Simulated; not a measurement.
**How long does this run take?**

```yaml
crystal:
  lattice:
    - [4.3276199993, 2.4985525715, 6.97531909]
    - [-4.3276199993, 2.4985525715, 6.97531909]
    - [0.0, -4.9971051431, 6.97531909]
  atoms:
    - { symbol: Mg, position: [0.5, 0.5, 0.5] }
    - { symbol: Ti, position: [0.64681, 0.64681, 0.64681] }
    - { symbol: Ti, position: [0.133331, 0.133331, 0.133331] }
    - { symbol: Ti, position: [0.35319, 0.35319, 0.35319] }
    - { symbol: Ti, position: [0.866669, 0.866669, 0.866669] }
    - { symbol: P, position: [0.469467, 0.04703, 0.744777] }
    - { symbol: P, position: [0.04703, 0.744777, 0.469467] }
    - { symbol: P, position: [0.744777, 0.469467, 0.04703] }
    - { symbol: P, position: [0.95297, 0.255223, 0.530533] }
    - { symbol: P, position: [0.255223, 0.530533, 0.95297] }
    - { symbol: P, position: [0.530533, 0.95297, 0.255223] }
    - { symbol: O, position: [0.509214, 0.884621, 0.681884] }
    - { symbol: O, position: [0.884621, 0.681884, 0.509214] }
    - { symbol: O, position: [0.681884, 0.509214, 0.884621] }
    - { symbol: O, position: [0.99648, 0.202128, 0.364999] }
    - { symbol: O, position: [0.202128, 0.364999, 0.99648] }
    - { symbol: O, position: [0.364999, 0.99648, 0.202128] }
    - { symbol: O, position: [0.490786, 0.115379, 0.318116] }
    - { symbol: O, position: [0.115379, 0.318116, 0.490786] }
    - { symbol: O, position: [0.318116, 0.490786, 0.115379] }
    - { symbol: O, position: [0.00352, 0.797872, 0.635001] }
    - { symbol: O, position: [0.797872, 0.635001, 0.00352] }
    - { symbol: O, position: [0.635001, 0.00352, 0.797872] }
    - { symbol: O, position: [0.549339, 0.759986, 0.420415] }
    - { symbol: O, position: [0.759986, 0.420415, 0.549339] }
    - { symbol: O, position: [0.420415, 0.549339, 0.759986] }
    - { symbol: O, position: [0.062032, 0.908314, 0.280869] }
    - { symbol: O, position: [0.908314, 0.280869, 0.062032] }
    - { symbol: O, position: [0.280869, 0.062032, 0.908314] }
    - { symbol: O, position: [0.450661, 0.240014, 0.579585] }
    - { symbol: O, position: [0.240014, 0.579585, 0.450661] }
    - { symbol: O, position: [0.579585, 0.450661, 0.240014] }
    - { symbol: O, position: [0.937968, 0.091686, 0.719131] }
    - { symbol: O, position: [0.091686, 0.719131, 0.937968] }
    - { symbol: O, position: [0.719131, 0.937968, 0.091686] }
kpoints:
  mp_grid: { grid: [3, 3, 3] }
scf:
  occupations: { method: fermi_dirac, width: 0.02 }
hamiltonian:
  xc: r2scan
  pseudopotentials: { kind: paw }
output:
  forces: true
  stress: true
  populations: true
  efg:
    quadrupole_moments_barn: { Mg: 0.1994, Ti: 0.247, O: -0.02558 }
    contact_densities: true
  write_density: true
  write_potential: true
  elf: true
  volumetric_format: npy
```

```sh
dft run input.yaml --threads 1 --pin off --max-ram 2560MiB --backend cpu --events-out ev --progress --plain --runs-dir out
```

It runs on 1 thread of Intel Xeon 6975P-C (Granite Rapids) (x86_64; 32 cores open to the job, memory cap 2.5 GiB, no GPU), a shared host with a load of 0.3 a core.

(1) Estimate the wall time and the peak memory.

Answers

(1) About 60 s of wall time (60 s of CPU time) and 2 GiB. The run holds 232 valence electrons in 151 bands, about 11491 plane waves a k-point and 6 irreducible k-points, and took 10 SCF iterations. Times on a shared host vary by tens of per cent.
